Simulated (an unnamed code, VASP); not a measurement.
# B2Ru in two plane-wave programs, part 2 of 2

Wanted: the spread between two codes on one cell, functional and k mesh. The structure shown comes from an earlier run, which isn't shown and may have moved the atoms alone.

VASP 6.6.1 and the unnamed code.

So far: Starting point; the unnamed code: elastic constants, LDA.

**3. VASP: elastic constants, LDA**

Level of this step: LDA; plane waves and PAW (B, Ru_pv) (VASP).

The same cell, functional (in two slightly different forms), mesh and smearing now go to VASP, with its own data sets.

Lines of VASP's logs that name or quote its potential files are left out.

The input, INCAR:

```
SYSTEM = B2Ru
PREC = Accurate
ENCUT = 500
EDIFF = 1E-08
NELM = 120
ISMEAR = 0
SIGMA = 0.1
LREAL = .FALSE.
ALGO = Normal
GGA = PW92
NBANDS = 26
LASPH = .TRUE.
LORBIT = 11
LWAVE = .FALSE.
LCHARG = .FALSE.
ISIF = 3
IBRION = 6
NFREE = 2
POTIM = 0.015
NSW = 1
GGA_COMPAT = .FALSE.
KPAR = 2
```

The input, POSCAR:

```
B2Ru
1.0
    2.8316613605      0.0000000000      0.0000000000
    0.0000000000      4.5966690862      0.0000000000
    0.0000000000      0.0000000000      4.0002659645
B Ru
4 2
Direct
    1.0000000000      0.8043700370      0.3627547346
    1.0000000000      0.1956299630      0.3627547346
    0.5000000000      0.3043700370      0.6372452654
    0.5000000000      0.6956299630      0.6372452654
    1.0000000000      0.0000000000      0.8486474492
    0.5000000000      0.5000000000      0.1513525508
```

The input, KPOINTS:

```
Automatic mesh
0
Gamma
10 6 8
0 0 0
```

The projector-augmented-wave data sets are B and Ru_pv (LDA family, release 64).

Run with:

```
> mpirun -np 2 vasp_std
```

Numbers of over 12 decimals in the logs are rounded to 6 here.

Log:

```text
[banner, memory and clock lines left out]
running    2 mpi-ranks, on    1 nodes
 distrk:  each k-point on    1 cores,    2 groups
 distr:  one band on    1 cores,    1 groups

 POSCAR found type information on POSCAR B Ru
 POSCAR found :  2 types and       6 ions
|                                                                             |
|               ----> ADVICE to this user running VASP <----                  |
|                                                                             |
|     You enforced a specific xc type in the INCAR file but a different       |
|     [... a line on the potential file left out ...]
|     I HOPE YOU KNOW WHAT YOU ARE DOING!                                     |
|                                                                             |

 LDA part: xc-table for (Slater(with rela. corr.)+PW92), standard interpolation
 POSCAR, INCAR and KPOINTS ok, starting setup
 FFT: planning ... GRIDC
 FFT: planning ... GRID_SOFT
 FFT: planning ... GRID
 WAVECAR not read
 entering main loop
       N       E                     dE             d eps       ncg     rms          rms(c)
DAV:   1     0.337626101619E+03    0.33763E+03   -0.21890E+04  6240   0.154E+03
DAV:   2    -0.442722676910E+02   -0.38190E+03   -0.37402E+03  6606   0.445E+02
DAV:   3    -0.595486284025E+02   -0.15276E+02   -0.15057E+02  7690   0.840E+01
DAV:   4    -0.597464068338E+02   -0.19778E+00   -0.19723E+00  7446   0.912E+00
DAV:   5    -0.597492995997E+02   -0.28928E-02   -0.28919E-02  7754   0.110E+00    0.389E+01
DAV:   6    -0.548562018666E+02    0.48931E+01   -0.51530E+01  6866   0.549E+01    0.915E+00
DAV:   7    -0.532207156056E+02    0.16355E+01   -0.13988E+01  6684   0.295E+01    0.734E+00
DAV:   8    -0.531083122338E+02    0.11240E+00   -0.43713E-01  7062   0.486E+00    0.196E+00
DAV:   9    -0.531017293428E+02    0.65829E-02   -0.35937E-02  7186   0.116E+00    0.233E-01
DAV:  10    -0.531010673682E+02    0.66197E-03   -0.39353E-03  7170   0.471E-01    0.822E-02
DAV:  11    -0.531010470924E+02    0.20276E-04   -0.31773E-04  6952   0.143E-01    0.246E-02
DAV:  12    -0.531010481266E+02   -0.10343E-05   -0.18661E-05  7824   0.345E-02    0.130E-02
DAV:  13    -0.531010469650E+02    0.11616E-05   -0.46847E-06  7108   0.161E-02    0.114E-03
DAV:  14    -0.531010469870E+02   -0.21987E-07   -0.26574E-07  7240   0.362E-03    0.126E-03
DAV:  15    -0.531010469838E+02    0.32260E-08   -0.51785E-08  6462   0.178E-03
   1 F= -.53101047E+02 E0= -.53097733E+02  d E =-.662888E-02
[... from here on, the cycles between the ionic steps are left out ...]
   2 F= -.53083657E+02 E0= -.53080262E+02  d E =-.679091E-02
  18 F= -.53099217E+02 E0= -.53095894E+02  d E =-.664542E-02
  19 F= -.53099111E+02 E0= -.53095807E+02  d E =-.660852E-02
  20 F= -.53099874E+02 E0= -.53096571E+02  d E =-.660541E-02
  21 F= -.53099874E+02 E0= -.53096572E+02  d E =-.660534E-02
  22 F= -.53099111E+02 E0= -.53095862E+02  d E =-.649753E-02
  23 F= -.53099111E+02 E0= -.53095862E+02  d E =-.649753E-02
  24 F= -.53098344E+02 E0= -.53094876E+02  d E =-.693572E-02
 Finite differences progress:
  Degree of freedom:  12/ 12
  Displacement:        1/  2
  Total:              23/ 24
 bond charge predicted
       N       E                     dE             d eps       ncg     rms          rms(c)
DAV:   1    -0.530655978429E+02    0.32747E-01   -0.65533E+00  7622   0.350E+01    0.533E-01
DAV:   2    -0.530979774482E+02   -0.32380E-01   -0.34172E-01  6436   0.463E+00    0.282E-01
DAV:   3    -0.530975005980E+02    0.47685E-03   -0.10252E-02  7460   0.101E+00    0.200E-01
DAV:   4    -0.530971873281E+02    0.31327E-03   -0.14190E-03  7304   0.389E-01    0.997E-02
DAV:   5    -0.530971165656E+02    0.70763E-04   -0.30838E-04  6970   0.173E-01    0.261E-02
DAV:   6    -0.530971140747E+02    0.24910E-05   -0.44439E-05  6980   0.541E-02    0.160E-02
DAV:   7    -0.530971132719E+02    0.80278E-06   -0.33903E-06  7244   0.151E-02    0.489E-03
DAV:   8    -0.530971131976E+02    0.74246E-07   -0.42722E-07  7658   0.587E-03    0.140E-03
DAV:   9    -0.530971131942E+02    0.34042E-08   -0.48210E-08  6380   0.186E-03
  25 F= -.53097113E+02 E0= -.53093950E+02  d E =-.632564E-02
 Finite differences progress:
  Degree of freedom:  12/ 12
  Displacement:        2/  2
  Total:              24/ 24
```

OUTCAR, selected parts (step 3):

```text
ion  position               nearest neighbor table
   1  0.000  0.804  0.363-   2 1.80   4 1.86   4 1.86   5 2.14   6 2.16   6 2.16   5 2.24
   2  0.000  0.196  0.363-   1 1.80   3 1.86   3 1.86   5 2.14   6 2.16   6 2.16   5 2.24
   3  0.500  0.304  0.637-   4 1.80   2 1.86   2 1.86   6 2.14   5 2.16   5 2.16   6 2.24
   4  0.500  0.696  0.637-   3 1.80   1 1.86   1 1.86   6 2.14   5 2.16   5 2.16   6 2.24
   5  0.000  0.000  0.849-   1 2.14   2 2.14   3 2.16   4 2.16   3 2.16   4 2.16   1 2.24   2 2.24
                             6 2.96   6 2.96   6 2.96   6 2.96
   6  0.500  0.500  0.151-   3 2.14   4 2.14   1 2.16   2 2.16   1 2.16   2 2.16   3 2.24   4 2.24
                             5 2.96   5 2.96   5 2.96   5 2.96

  LATTYP: Found a simple orthorhombic cell.
 ALAT       =     2.8316613605
 B/A-ratio  =     1.4126922168
 C/A-ratio  =     1.6233117245

 Subroutine GETGRP returns: Found  8 space group operations
 (whereof  4 operations were pure point group operations)

The static configuration has the point symmetry C_2v.
 The point group associated with its full space group is D_2h.

 Found    120 irreducible k-points:

   k-points           NKPTS =    120   k-points in BZ     NKDIM =    120   number of bands    NBANDS=     26

   dimension x,y,z NGX =    24 NGY =   36 NGZ =   30
   dimension x,y,z NGXF=    48 NGYF=   72 NGZF=   60

   ENCUT  =  500.0 eV  36.75 Ry    6.06 a.u.   5.16  8.38  7.29*2*pi/ulx,y,z

   NELECT =      40.0000    total number of electrons

 k-points in reciprocal lattice and weights: Automatic mesh
   0.00000000  0.00000000  0.00000000       0.002
   0.10000000  0.00000000  0.00000000       0.004
   0.20000000  0.00000000  0.00000000       0.004
   0.30000000  0.00000000  0.00000000       0.004
   0.40000000  0.00000000  0.00000000       0.004
   0.50000000  0.00000000  0.00000000       0.002
   0.00000000  0.16666667  0.00000000       0.004
   0.10000000  0.16666667  0.00000000       0.008
   0.20000000  0.16666667  0.00000000       0.008
[...]
--------------------------------------------------------------------------------

 Eigenvectors and eigenvalues of the dynamical matrix
 ----------------------------------------------------

   1 f  =   25.541294 THz   160.480683 2PiTHz  851.965863 cm-1   105.630257 meV
             X         Y         Z           dx          dy          dz
      0.000000  3.697423  1.451115     0.000000    0.472748    0.147777
      0.000000  0.899246  1.451115     0.000000   -0.472748    0.147777
      1.415831  1.399088  2.549151    -0.000000   -0.472748    0.147777
      1.415831  3.197581  2.549151     0.000000    0.472748    0.147777
      0.000000  0.000000  3.394816    -0.000000    0.000000   -0.096654
      1.415831  2.298335  0.605450    -0.000000    0.000000   -0.096654

   2 f  =   21.502525 THz   135.104351 2PiTHz  717.247039 cm-1    88.927259 meV
             X         Y         Z           dx          dy          dz
      0.000000  3.697423  1.451115    -0.000000    0.302956    0.396116
      0.000000  0.899246  1.451115    -0.000000   -0.302956    0.396116
      1.415831  1.399088  2.549151     0.000000    0.302956   -0.396116
      1.415831  3.197581  2.549151     0.000000   -0.302956   -0.396116
      0.000000  0.000000  3.394816    -0.000000   -0.000000   -0.051186
      1.415831  2.298335  0.605450    -0.000000    0.000000    0.051186

   3 f  =   21.270617 THz   133.647230 2PiTHz  709.511423 cm-1    87.968165 meV
             X         Y         Z           dx          dy          dz
      0.000000  3.697423  1.451115    -0.000000   -0.116954   -0.485528
      0.000000  0.899246  1.451115     0.000000   -0.116954    0.485528
      1.415831  1.399088  2.549151    -0.000000    0.116954   -0.485528
      1.415831  3.197581  2.549151     0.000000    0.116954    0.485528
      0.000000  0.000000  3.394816     0.000000    0.034178   -0.000000
      1.415831  2.298335  0.605450    -0.000000   -0.034178    0.000000

   4 f  =   20.423383 THz   128.323903 2PiTHz  681.250741 cm-1    84.464289 meV
             X         Y         Z           dx          dy          dz
      0.000000  3.697423  1.451115     0.000000   -0.396092    0.296258
      0.000000  0.899246  1.451115     0.000000    0.396092    0.296258
      1.415831  1.399088  2.549151    -0.000000   -0.396092   -0.296258
      1.415831  3.197581  2.549151    -0.000000    0.396092   -0.296258
      0.000000  0.000000  3.394816     0.000000   -0.000000   -0.103367
      1.415831  2.298335  0.605450    -0.000000   -0.000000    0.103367

   5 f  =   20.239936 THz   127.171269 2PiTHz  675.131598 cm-1    83.705612 meV
             X         Y         Z           dx          dy          dz
      0.000000  3.697423  1.451115     0.498456    0.000000    0.000000
      0.000000  0.899246  1.451115     0.498456    0.000000   -0.000000
      1.415831  1.399088  2.549151    -0.498456    0.000000   -0.000000
      1.415831  3.197581  2.549151    -0.498456    0.000000    0.000000
      0.000000  0.000000  3.394816     0.055518   -0.000000    0.000000
      1.415831  2.298335  0.605450    -0.055518   -0.000000   -0.000000

   6 f  =   20.084940 THz   126.197400 2PiTHz  669.961482 cm-1    83.064600 meV
             X         Y         Z           dx          dy          dz
      0.000000  3.697423  1.451115    -0.000000    0.222400    0.435832
      0.000000  0.899246  1.451115    -0.000000    0.222400   -0.435832
      1.415831  1.399088  2.549151     0.000000    0.222400   -0.435832
      1.415831  3.197581  2.549151     0.000000    0.222400    0.435832
      0.000000  0.000000  3.394816    -0.000000   -0.145525   -0.000000
      1.415831  2.298335  0.605450    -0.000000   -0.145525   -0.000000

   7 f  =   19.411748 THz   121.967610 2PiTHz  647.506215 cm-1    80.280503 meV
             X         Y         Z           dx          dy          dz
      0.000000  3.697423  1.451115     0.500000    0.000000   -0.000000
      0.000000  0.899246  1.451115    -0.500000    0.000000    0.000000
      1.415831  1.399088  2.549151     0.500000   -0.000000   -0.000000
      1.415831  3.197581  2.549151    -0.500000   -0.000000    0.000000
      0.000000  0.000000  3.394816    -0.000000   -0.000000   -0.000000
      1.415831  2.298335  0.605450     0.000000    0.000000    0.000000

   8 f  =   17.622083 THz   110.722811 2PiTHz  587.809407 cm-1    72.879045 meV
             X         Y         Z           dx          dy          dz
      0.000000  3.697423  1.451115    -0.000000   -0.162816    0.429096
      0.000000  0.899246  1.451115    -0.000000    0.162816    0.429096
      1.415831  1.399088  2.549151    -0.000000    0.162816    0.429096
      1.415831  3.197581  2.549151    -0.000000   -0.162816    0.429096
      0.000000  0.000000  3.394816     0.000000   -0.000000   -0.280599
      1.415831  2.298335  0.605450     0.000000   -0.000000   -0.280599

   9 f  =   16.949071 THz   106.494157 2PiTHz  565.360168 cm-1    70.095696 meV
             X         Y         Z           dx          dy          dz
      0.000000  3.697423  1.451115     0.000000   -0.482494    0.112902
      0.000000  0.899246  1.451115    -0.000000   -0.482494   -0.112902
      1.415831  1.399088  2.549151     0.000000    0.482494    0.112902
      1.415831  3.197581  2.549151    -0.000000    0.482494   -0.112902
      0.000000  0.000000  3.394816     0.000000   -0.094364    0.000000
      1.415831  2.298335  0.605450     0.000000    0.094364    0.000000

  10 f  =   13.985432 THz    87.873063 2PiTHz  466.503807 cm-1    57.839075 meV
             X         Y         Z           dx          dy          dz
      0.000000  3.697423  1.451115    -0.500000    0.000000   -0.000000
      0.000000  0.899246  1.451115     0.500000    0.000000    0.000000
      1.415831  1.399088  2.549151     0.500000    0.000000    0.000000
      1.415831  3.197581  2.549151    -0.500000    0.000000   -0.000000
      0.000000  0.000000  3.394816    -0.000000   -0.000000   -0.000000
      1.415831  2.298335  0.605450    -0.000000   -0.000000    0.000000

  11 f  =   13.432095 THz    84.396340 2PiTHz  448.046449 cm-1    55.550655 meV
             X         Y         Z           dx          dy          dz
      0.000000  3.697423  1.451115     0.453805   -0.000000    0.000000
      0.000000  0.899246  1.451115     0.453805   -0.000000   -0.000000
      1.415831  1.399088  2.549151     0.453805   -0.000000   -0.000000
      1.415831  3.197581  2.549151     0.453805   -0.000000    0.000000
      0.000000  0.000000  3.394816    -0.296852    0.000000   -0.000000
      1.415831  2.298335  0.605450    -0.296852    0.000000   -0.000000

  12 f  =   13.132701 THz    82.515195 2PiTHz  438.059756 cm-1    54.312463 meV
             X         Y         Z           dx          dy          dz
      0.000000  3.697423  1.451115     0.000000    0.395504   -0.245052
      0.000000  0.899246  1.451115     0.000000    0.395504    0.245052
      1.415831  1.399088  2.549151     0.000000    0.395504    0.245052
      1.415831  3.197581  2.549151     0.000000    0.395504   -0.245052
      0.000000  0.000000  3.394816    -0.000000   -0.258945   -0.000000
      1.415831  2.298335  0.605450    -0.000000   -0.258945    0.000000

  13 f  =    8.488277 THz    53.333416 2PiTHz  283.138439 cm-1    35.104677 meV
             X         Y         Z           dx          dy          dz
      0.000000  3.697423  1.451115     0.000000   -0.036460    0.072959
      0.000000  0.899246  1.451115     0.000000    0.036460    0.072959
      1.415831  1.399088  2.549151     0.000000   -0.036460   -0.072959
      1.415831  3.197581  2.549151     0.000000    0.036460   -0.072959
      0.000000  0.000000  3.394816    -0.000000    0.000000    0.697636
      1.415831  2.298335  0.605450     0.000000    0.000000   -0.697636
    [... 43 further lines ...]
      0.000000  0.000000  3.394816    -0.000000    0.641693   -0.000000
      1.415831  2.298335  0.605450    -0.000000    0.641693   -0.000000

 ELASTIC MODULI CONTR FROM IONIC RELAXATION (kBar)
 Direction    XX          YY          ZZ          XY          YZ          ZX
 --------------------------------------------------------------------------------
 XX        -534.9656    217.0260    151.3905     -0.0000     -0.0000      0.0000
 YY         217.0260   -281.7884   -347.4241      0.0000      0.0000      0.0000
 ZZ         151.3905   -347.4241   -619.6498      0.0000      0.0000     -0.0000
 XY          -0.0000      0.0000      0.0000   -289.8383      0.0000      0.0000
 YZ          -0.0000      0.0000      0.0000      0.0000   -690.0483      0.0000
 ZX           0.0000      0.0000     -0.0000      0.0000      0.0000   -854.4952
 --------------------------------------------------------------------------------

 TOTAL ELASTIC MODULI (kBar)
 Direction    XX          YY          ZZ          XY          YZ          ZX
 --------------------------------------------------------------------------------
 XX        5020.0097   2110.6748   1421.4256     -0.0000     -0.0000      0.0000
 YY        2110.6748   5667.8953   1712.1338      0.0000      0.0000      0.0000
 ZZ        1421.4256   1712.1338   7760.8402      0.0000      0.0000     -0.0000
 XY          -0.0000      0.0000      0.0000   1861.1298      0.0000      0.0000
 YZ          -0.0000      0.0000      0.0000      0.0000   2268.8432      0.0000
 ZX           0.0000      0.0000     -0.0000      0.0000      0.0000    964.8978
 --------------------------------------------------------------------------------

 total charge
# of ion       s       p       d       tot
------------------------------------------
    1        0.688   1.247   0.000   1.935
    2        0.688   1.247   0.000   1.935
    3        0.688   1.247   0.000   1.935
    4        0.688   1.247   0.000   1.935
    5        0.392   6.427   6.170  12.989
    6        0.392   6.427   6.170  12.989
--------------------------------------------------
tot          3.537  17.840  12.340  33.716
```

CONTCAR:

```
B2Ru
   1.00000000000000
     2.8316613605000001    0.0000000000000000    0.0000000000000000
     0.0000000000000000    4.5966690862000004    0.0000000000000000
     0.0000000000000000    0.0000000000000000    4.0002659644999996
  B               Ru
     4     2
Direct
     0.0000000000000000    0.8043700369999982    0.3627547346000028
     0.0000000000000000    0.1956299630000018    0.3627547346000028
     0.5000000000000000    0.3043700369999982    0.6372452653999972
     0.5000000000000000    0.6956299630000018    0.6372452653999972
     0.0000000000000000    0.0000000000000000    0.8448976985251422
     0.5000000000000000    0.5000000000000000    0.1513525507999987
```

The last energy, forces, stress and levels in OUTCAR belong to the last displaced cell, not to the cell of POSCAR.

Levels, forces or a CONTCAR printed for this step are those of its last displaced cell, not of the structure at rest.

**4. Side by side**

Known differences besides the potentials themselves: the data sets hold 44 valence electrons in the unnamed code (on its default PAW (the set named soft_2) files) and 40 in VASP; the cutoff is 420 eV in the unnamed code and 500 eV in VASP; VASP's log shows a relativistic correction to its local exchange, the unnamed code's none; VASP takes each elastic constant from one size of strain, the unnamed code from those that its log lists. Total energies have different zeros and are not compared.

The two programs side by side:

```csv
quantity,unnamed code,VASP,difference
C11 (GPa),498.9,502.0,-0.62 %
C22 (GPa),564.8,566.8,-0.35 %
C33 (GPa),772.9,776.1,-0.41 %
C12 (GPa),210.5,211.1,-0.29 %
C13 (GPa),142.3,142.1,+0.10 %
C23 (GPa),169.0,171.2,-1.31 %
C44 (GPa),226.5,226.9,-0.17 %
C55 (GPa),97.2,96.5,+0.75 %
C66 (GPa),185.6,186.1,-0.28 %
```

**5. Results**

| Quantity | Value |
| --- | --- |
| difference in C23 (elastic constants, LDA) | -1.3 % |

In words: The difference in C23 is -1.3 % (elastic constants, LDA), within the 5 % picked in this series as the mark of a large difference. The data sets hold unlike numbers of valence electrons (44 in the unnamed code and 40 in VASP), so part of the differences may come from the potentials. Such differences can come from data sets, numerical settings and the points named under the comparisons, not from the functional's error against experiment.

[Lines on the potential files, build, host, timing and source positions are cut from VASP's logs without a mark.]

[Logs are printed without paths, hosts, clocks, repeated set-up lines and the standing remarks that a program may print on its own settings, such as how far it seeks lower states.]

[Hosts, paths, dates, database ids (printed as entryN), source tags and the programs' standing remarks are cut or masked in the printed files.]

[VASP runs that did not converge can be left out without a line of their own.]
